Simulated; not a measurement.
# How much do the gradients of Cs2Hg3I8 depend on the method?

Cell: a Materials Project structure (computed, not necessarily an observed phase).

```xyz
13
Lattice="7.4939 0.0000 0.0000 2.5945 7.4512 0.0000 3.7454 0.0125 11.1808" Properties=species:S:1:pos:R:3 pbc="T T T"
Cs    2.9165    3.3965    2.9749
Cs    6.6572    3.3723    8.2186
Hg    6.4489    7.4035   11.1703
Hg    6.7363    0.6205    4.2968
Hg    2.9969    0.6276    6.8727
I     8.2780    5.3839   11.1670
I     7.8950    2.6456    0.0125
I     4.5660    7.0740    4.3292
I     8.3014    7.0438    6.8339
I     6.6335    3.3608    4.3218
I    10.3867    3.3692    6.8920
I    11.9072    6.7297    9.0390
I     8.1737    6.7029    2.1371
```

Sites (sets of like atoms) are named by element and the number of their first atom in this list.

First run. Level of theory: DFT, PBE, plane waves and PAW, scalar-relativistic, 420 eV cutoff, Γ-centred 4×4×3 k-points, Fermi–Dirac smearing 0.02 eV.

| site | atom | V_zz (10²¹ V/m²) | η |
| --- | --- | --- | --- |
| Cs1 | 1 | 4.11 | 0.28 |
| Cs2 | 2 | 4.26 | 0.25 |
| Hg3 | 3 | -24.6 | 0.59 |
| Hg4 | 4 | -13.60 | 0.65 |
| Hg5 | 5 | -13.07 | 0.72 |
| I6 | 6 | 62.6 | 0.03 |
| I7 | 7 | 62.9 | 0.00 |
| I8 | 8 | -37.7 | 0.54 |
| I9 | 9 | -38.0 | 0.53 |
| I10 | 10 | 59.5 | 0.07 |
| I11 | 11 | 59.4 | 0.07 |
| I12 | 12 | -40.3 | 0.93 |
| I13 | 13 | -40.1 | 0.98 |

Second run. The same atoms and settings, except that the functional is r2SCAN and the cutoff is 500 eV.

Q: What does the second run give?

A: 

| site | atom | V_zz | η | change of V_zz |
| --- | --- | --- | --- | --- |
| Cs1 | 1 | 4.47 | 0.27 | +0.36 |
| Cs2 | 2 | 4.64 | 0.24 | +0.38 |
| Hg3 | 3 | -28.1 | 0.56 | -3.42 |
| Hg4 | 4 | -15.35 | 0.64 | -1.75 |
| Hg5 | 5 | -14.73 | 0.70 | -1.66 |
| I6 | 6 | 60.9 | 0.03 | -1.63 |
| I7 | 7 | 60.9 | 0.00 | -2.02 |
| I8 | 8 | -35.5 | 0.57 | +2.17 |
| I9 | 9 | -35.8 | 0.55 | +2.19 |
| I10 | 10 | 57.9 | 0.07 | -1.58 |
| I11 | 11 | 57.9 | 0.07 | -1.59 |
| I12 | 12 | -38.0 | 0.99 | +2.28 |
| I13 | 13 | 38.7 | 0.96 | – |

The largest change of V_zz along a kept axis is on Hg3, from -24.6 to -28.1. In per cent, |V_zz| changes by +9 on Cs, +13 to +14 on Hg, -6 to -3 on I (all sites that start above 0.5, bar those whose gradient vanishes or changes sign or whose main axis turns by over 40°). On I13 the largest principal value lies along another axis in the second run, so the two V_zz can't be compared directly.

Spin–orbit coupling is left out, which by the program's warning shifts gradients at and beside heavy atoms such as Hg by some per cent, and by up to a factor of two.
For the second run: With these PAW files V_zz is typically within 2 to 3 % of all-electron values, but misses above 10 % occur on I.

Cost: of two timed runs behind this (inputs of 13 atoms), the shorter needed 7.7 min of wall time and the longer 14 min, on one thread of Intel Xeon at 2.5 GHz (Skylake/Cascade Lake). Launch command: `dft run input.yaml --threads 1 --pin off --max-ram 3072MiB --backend cpu --events-out ev --progress --plain --runs-dir out`. The hosts were shared with other jobs. The program was a development build.
